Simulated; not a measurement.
SnS:

```xyz
2
Lattice="0.0000 2.9000 2.9000 2.9000 0.0000 2.9000 2.9000 2.9000 0.0000" Properties=species:S:1:pos:R:3 pbc="T T T"
Sn    2.9000    2.9000    2.9000
S     0.0000    0.0000    0.0000
```

Measurements of this composition are mostly on another form, of space group No. 62.

Base run:

```yaml
Program: an electronic-structure code
Functional: PBE
Potentials_or_basis: all-electron LAPW, scalar-relativistic
Cutoff: 181 eV (chosen from the basis error)
Basis_error_allowed: 0.001 eV/atom
k_mesh: 8 × 8 × 8
Occupations: fermi-dirac, width 0.05 eV
Spin: no spin polarisation
```

Its results: pressure 1.3 GPa.

Task: After a change of settings the same cell gave: pressure 0.2 GPa. Which change was it?
A. functional from PBE to r2SCAN
B. functional from PBE to LDA
C. functional from PBE to PBEsol

Result: A.

The runs don't all hold the same shells in valence.

Time and hardware: 5 timed runs behind this (inputs of 2 atoms) took 1.8 to 10 s of wall time each (median 8.6 s), on one thread of Arm Neoverse V2. The hosts were shared with other jobs. The program was a development build.
